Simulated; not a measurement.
Crystal: Cs2InAgCl6.

```xyz
10
Lattice="0.0000 5.2345 5.2345 5.2345 0.0000 5.2345 5.2345 5.2345 0.0000" Properties=species:S:1:pos:R:3 pbc="T T T"
Cs    7.8517    7.8517    7.8517
Cs    2.6172    2.6172    2.6172
In    0.0000    0.0000    0.0000
Ag    5.2345    5.2345    5.2345
Cl    5.2345    5.2345    7.9586
Cl    5.2345    5.2345    2.5104
Cl    5.2345    7.9586    5.2345
Cl    7.9586    5.2345    5.2345
Cl    5.2345    2.5104    5.2345
Cl    2.5104    5.2345    5.2345
```

```yaml
Program: an electronic-structure code
Task: relaxation of cell and atoms
Functional: PBEsol
Dispersion: D3(BJ)
Potentials_or_basis: built-in PAW
Cutoff: "420 eV (not typed: the program's choice for these potentials)"
k_mesh: 4 × 4 × 4
Occupations: fermi-dirac, width 0.05 eV
Spin: no spin polarisation
```

At the start: volume 28.69 Å³/atom.

**Question.** Where does the relaxation end?

**Answer.** It ends after 5 steps and the volume is 26.94 Å³/atom (-6.1 %); space group Fm-3m (No. 225, to 0.05 Å).

The path:
| step | energy change (eV) | largest force (eV/Å) | volume (Å³) |
| --- | --- | --- | --- |
| 1 | 0.0000 | 0.3232 | 286.85 |
| 2 | -0.1409 | 0.0917 | 272.35 |
| 3 | -0.1472 | 0.0043 | 268.96 |
| 4 | -0.1473 | 0.0020 | 269.41 |
| 5 | -0.1459 | 0.0022 | 269.41 |

Final structure:
```
Cs In Ag Cl
1.0
     0.00000    5.12617    5.12617
     5.12617    0.00000    5.12617
     5.12617    5.12617    0.00000
Cs In Ag Cl
2 1 1 6
Direct
  0.75000 0.75000 0.75000
  0.25000 0.25000 0.25000
  0.00000 0.00000 0.00000
  0.50000 0.50000 0.50000
  0.75502 0.75502 0.24498
  0.24498 0.24498 0.75502
  0.75502 0.24498 0.75502
  0.24498 0.75502 0.75502
  0.24498 0.75502 0.24498
  0.75502 0.24498 0.24498
```

Caveat: the plane-wave basis is chosen anew once the cell has moved, so the energies of steps on either side of that aren't comparable; the PAW data sets come from PBE, with cores solved anew for the run's functional, which leaves a small shift of forces and pressure.

Cost: the PBEsol+D3(BJ) cell relaxation behind this (10 atoms in its input) took 16 s of wall time on 4 threads of AMD EPYC 7R43 (Zen 3), with a peak memory of 0.9 GiB. The command was `dft run input.yaml --threads 4 --pin off --max-ram 11264MiB --backend cpu --events-out ev --progress --plain --runs-dir out`. The host was shared with other jobs. The program was a development build.
